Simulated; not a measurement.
Runs of the program on Fe3Ge. Symmetry: Fm-3m, No. 225, cubic system. Conventional cell: a = 5.751 Å, b = 5.751 Å, c = 5.751 Å, α = 90.00°, β = 90.00°, γ = 90.00°. Ge (site symmetry m-3m) is surrounded by 8 Fe at 2.49 Å. Fe (site symmetry -43m) has 4 Ge at 2.49 Å and 4 Fe at 2.49 Å as nearest neighbours. Fe (site symmetry m-3m) is surrounded by 8 Fe at 2.49 Å. The cell comes from a database or a generator and needn't be the stable form of this composition.

```tsv
task	level	cell	target pressure (GPa)	atoms under strain	gap on the mesh (eV)	pressure (GPa)	moment (μB)	relaxed volume (Å³/atom)
relaxation of cell and atoms	PBEsol	relaxed	-	-	none	0.0	5.04	11.15
relaxation of cell and atoms	PBEsol+D3(BJ)	relaxed	-	-	none	0.0	4.97	10.89
relaxation of cell and atoms	PBEsol	relaxed to 2 GPa	2	-	none	2.0	(a)	-
relaxation of cell and atoms	PBEsol+D3(BJ)-ATM	relaxed	-	-	none	0.0	(c)	10.95
relaxation of cell and atoms	PBEsol	relaxed to 20 GPa	20	-	none	20.0	(b)	-
phonons	PBEsol	as given	-	-	none	-	5.65	-
relaxation of cell and atoms	PBEsol	relaxed to 30 GPa	30	-	none	30.0	(d)	-
elastic constants	PBEsol	as given	-	clamped	none	-11.0	5.65	-
relaxation of cell and atoms	PBEsol	relaxed	0	-	none	0.0	5.04	11.15
relaxation of cell and atoms	PBEsol	relaxed to 5 GPa	5	-	none	5.0	4.98	-
relaxation of cell and atoms	PBEsol+D4	relaxed	-	-	none	0.0	5.00	11.00
relaxation of cell and atoms	PBEsol	relaxed to 10 GPa	10	-	none	10.0	4.91	-
```

Alike in all rows: potentials or basis built-in PAW; spin collinear, ferromagnetic start; k mesh 8 × 8 × 8; cutoff (eV) 420; smearing fermi-dirac 0.05 eV.

**Question.** Fill in the values left out.

**Answer.** (a) 5.02; (b) 4.72; (c) 4.99; (d) 4.42.

Caveats: the PAW data sets come from PBE, with cores solved anew for the run's functional, which leaves a small shift of forces and pressure; the plane-wave basis is chosen anew once the cell has moved, so the energies of steps on either side of that aren't comparable (some runs); pairwise dispersion overbinds metals, which lowers pressure and volume (some runs); the volume moved by over 15 % (some runs); the cell is more than 3 GPa from zero pressure, which shifts response properties (some runs); the elastic tensor has a negative eigenvalue, so either the cell is unstable as it stands or the mesh is too thin (some runs).

A k mesh can miss the band edges, and the runs leave out spin-orbit coupling on Ge.

A gap of «none» marks a metal or a gap under the smearing width.

Timing: 12 timed runs behind this needed 23 to 38 s of wall time each (median 26 s), on 2 threads of Intel Xeon Platinum 8259CL (Skylake/Cascade Lake) or Intel Xeon Platinum 8488C (Sapphire Rapids). For example: PBEsol cell relaxation (7 runs, 4 atoms), 23 to 27 s each; PBEsol+D3(BJ) cell relaxation (4 atoms), 26 s; PBEsol+D4 cell relaxation (4 atoms), 28 s; PBEsol elastic-constant run (4 atoms), 35 s; PBEsol phonon run, 38 s. Launch command: `dft run input.yaml --threads 2 --pin off --max-ram 5632MiB --backend cpu --events-out ev --progress --plain --runs-dir out`. This isn't a like-for-like benchmark. The hosts were shared, and the program was a development build.
